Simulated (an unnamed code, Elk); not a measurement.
# Do two all-electron codes agree on PbS?

```xyz
2
Lattice="0.0000 2.9650 2.9650 2.9650 0.0000 2.9650 2.9650 2.9650 0.0000" Properties=species:S:1:pos:R:3 pbc="T T T"
Pb    0.0000    0.0000    0.0000
S     2.9650    2.9650    2.9650
```

Atom numbers follow the list: Pb1, S2.

The cell is COD entry 9000001, as deposited and not checked against the literature; nothing was relaxed.

Spin–orbit coupling is left out, though it moves levels of the heavy atoms by tenths of an eV or more.

Methods: DFT, PBE, all-electron LAPW, scalar-relativistic (unnamed code); DFT, PBE, all-electron APW+lo, Dirac cores, scalar-relativistic bands (Elk 11.2.3 with local patches).

For LAPW: a Γ-centred 8×8×8 k mesh, Fermi–Dirac smearing of 0.01 eV, basis error target 0.5 meV/atom, no spin polarisation. Elk uses a Γ-centred 8×8×8 k mesh, Fermi–Dirac smearing of 0.0272 eV, R·Kmax = 8 on the mean sphere radius, lmax = 10; local orbitals for empty d or f shells were added to the species files.

Levels are in eV from the valence-band top of each run, named by the unnamed code's filling and matched by band index.

Q: Give the gap or its absence and band levels at some symmetry points as each program finds them.

A: Gap: 0.35 eV, direct at L (0.5, 0.5, 0.5) (so small a gap may close at points that the mesh and path miss).
```json
{"quantity": "band gap (eV)", "unnamed code": "0.353", "Elk": "0.358", "difference": "+0.005"}
{"quantity": "third level below zero at W (0.500, 0.250, 0.750)", "unnamed code": "-4.442", "Elk": "-4.439", "difference": "+0.003"}
{"quantity": "highest filled level at W (0.500, 0.250, 0.750)", "unnamed code": "-1.036", "Elk": "-1.034", "difference": "+0.002"}
{"quantity": "lowest empty level at W (0.500, 0.250, 0.750)", "unnamed code": "2.181", "Elk": "2.189", "difference": "+0.008"}
{"quantity": "third empty level at W (0.500, 0.250, 0.750)", "unnamed code": "4.652", "Elk": "4.665", "difference": "+0.013"}
{"quantity": "third level below zero at Γ (0.000, 0.000, 0.000)", "unnamed code": "-2.187", "Elk": "-2.185", "difference": "+0.002"}
{"quantity": "lowest empty level at Γ (0.000, 0.000, 0.000)", "unnamed code": "5.210", "Elk": "5.224", "difference": "+0.014"}
{"quantity": "third level below zero at K (0.375, 0.375, 0.750)", "unnamed code": "-4.795", "Elk": "-4.792", "difference": "+0.003"}
{"quantity": "highest filled level at K (0.375, 0.375, 0.750)", "unnamed code": "-2.495", "Elk": "-2.493", "difference": "+0.002"}
{"quantity": "lowest empty level at K (0.375, 0.375, 0.750)", "unnamed code": "3.317", "Elk": "3.325", "difference": "+0.008"}
{"quantity": "third empty level at K (0.375, 0.375, 0.750)", "unnamed code": "5.044", "Elk": "5.057", "difference": "+0.013"}
```

Q: How closely do the listed levels (all under 8 eV) agree, and where least?

A: On average within 7 meV; the largest difference is 14 meV, for the lowest empty level at Γ (0.000, 0.000, 0.000). Mesh, smearing or basis can differ between the runs, so the differences give a measure of numerical error and don't rank the programs.

Wall-clock with 2 atoms in the input: unnamed code, 18 s on one thread (processor not recorded). Time covers all that its run computed. Some hosts were shared, and the unnamed code was a development build.
